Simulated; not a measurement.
# GeTe₂Pb: what symmetry allows forces and stress to be

```
CELL_PARAMETERS angstrom
4.48161 0.00000 0.00000
0.00000 4.48161 0.00000
0.00000 0.00000 6.34196
ATOMIC_POSITIONS crystal
Ge 0.00000 0.00000 0.00000
Te 0.01004 0.00000 0.50000
Te 0.50000 0.50000 0.00000
Pb 0.50000 0.50000 0.50000
```

Computed with DFT PBE, scalar-relativistic, plane waves, PAW.

Cutoff 420 eV; k points 8×8×6 on the computed 4-atom cell (Γ-centred); Gaussian smearing, width 0.05 eV; no spin polarisation.

This distorted cell has space group Pmm2, with 4 operations.

Without a calculation: in which directions can each atom feel a force?

A force must be left unchanged by every operation that keeps its atom in place, so it lies in the space that those operations leave fixed. Atoms that the group maps onto each other feel forces of one size.
```
atom site symmetry operations at the site equivalent to atom allowed force (Cartesian)
 Ge1            mm2                       4                   1   along (1.00, 0.00, 0.00)
 Te2            mm2                       4                   2   along (1.00, 0.00, 0.00)
 Te3            mm2                       4                   3   along (1.00, 0.00, 0.00)
 Pb4            mm2                       4                   4   along (1.00, 0.00, 0.00)
```

That leaves 4 independent force components of 12, tied by 1 condition that the forces sum to zero, so 3 remain. A relaxation in this cell that keeps the symmetry moves the atoms in these directions alone.

And the stress tensor?

It must be invariant under the point group, which leaves 3 independent components: yz, xz, xy vanish.

Do the computed values obey this?

Yes. Forces (eV/Å):
```
Ge1 -0.011  0.000  0.000
Te2 -0.114  0.000  0.000
Te3  0.047  0.000  0.000
Pb4  0.079  0.000  0.000
```

Stress (GPa, compression positive, xx yy zz yz xz xy): -0.10 -0.10 -0.33 0.00 0.00 0.00. The program imposes the same operations on density, forces and stress, so this confirms the analysis and is no independent test of the calculation.

Spin–orbit coupling is left out, which can shift energies with elements as heavy as these.

The PBE single point behind this (4 atoms in its input) needed 28 s of wall time on one thread (processor not recorded). The program was a development build.
